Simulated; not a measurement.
# Run, TiO

Input file of the program:

```yaml
crystal:
  lattice:
    - [0.0, 2.084554, 2.084554]
    - [2.084554, 0.0, 2.084554]
    - [2.084554, 2.084554, 0.0]
  atoms:
    - { symbol: Ti, position: [0.0, 0.0, 0.0] }
    - { symbol: O, position: [0.5, 0.5, 0.5] }
  symmetry: { tolerance: 0.0003 }
kpoints:
  mp_grid: { grid: [14, 14, 14], shift: [0, 0, 0] }
  band_path:
    path:
      - [0.0, 0.0, 0.0]
      - [0.5, 0.0, 0.5]
      - [0.625, 0.25, 0.625]
      - [0.375, 0.375, 0.75]
      - [0.0, 0.0, 0.0]
      - [0.5, 0.5, 0.5]
      - [0.5, 0.25, 0.75]
      - [0.5, 0.0, 0.5]
    npoints: 8
magnetization:
  spin_polarized: false
scf:
  occupations: { method: fermi_dirac, width: 0.0541 }
  lower_state_search: "off"
  max_iter: 200
hamiltonian:
  pseudopotentials: { kind: paw }
  xc: r2scan
basis:
  ecutwfc: 500
  fft_grid_basis: typed
output:
  forces: true
  stress: true
  eigenvalues: true
  bader: true
  populations: true
  elf: true
  write_potential: true
  volumetric_format: npy
  dos:
    e_range: [-12, 8]
    de: 0.05
    projected: { site_lists: { O: [O], Ti: [Ti] } }
checkpoint:
  read: saved_state
```

The saved state is an earlier solution for the same cell, perhaps on another mesh. 

Parts of the output:

```
Free energy (F): -3075.2994 eV
Harris-Foulkes:  -3075.2994 eV  (|F-HF|=4.16e-8)
Internal energy: -3075.2894 eV  (E = F + TS)
E sigma→0 (E₀):  -3075.2944 eV
Entropy (-TS):   -0.0101 eV (-5.034 meV/atom)
Fermi energy:    19.2216 eV
--- Per-component energies (eV) ---
  E_band       = -89.5182
  E_kinetic    = 458.2843
  E_local      = -854.0335  (includes V_loc(G=0)·N_el)
  E_nonlocal   = 57.0946
  E_hartree    = 347.6665
  E_xc         = -168.9831
  E_vxc        = -241.8158  (∫ρ·V_xc dr)
  E_paw        = -1218.8335  (= ΣΔE_a)
  E_vpaw       = -220.0921  (= ΣTr[D̂ρ^β])
  E_aug_tail   = 0.0011  (compensation charges beyond the density's cutoff)
  E_vtau       = 15.7099  (kinetic-family band-sum trace: ∫τ·v_τ [+ j·A + Jᵃ·Aᵃ] dr)
  E_ewald      = -1696.2003
  E_core_change = -0.2854  (= ΣΔE_core)
  E_smearing   = -0.0101  (= −TS)
--- Stress (GPa, compression-positive) ---
       17.2715       0.0000       0.0000
        0.0000      17.2715       0.0000
        0.0000       0.0000      17.2715
  P = ⅓ Tr σ = 17.2715 GPa (172.715 kbar)
--- Löwdin populations: 2 sites ---
  site symbol       q [e]
     0     Ti     11.2318
     1      O      6.6968
  spilling = 0.0040 (of n_electrons = 18.0000)
```

Origin: a database entry at a rescaled volume. Caveats: many states at the Fermi level without spin polarisation, so a magnetic state may lie lower; atoms or cell far from equilibrium.

Cost: the run behind this (2 atoms in its input) took 9.1 s of wall time on one thread (processor not recorded). The program was a development build.
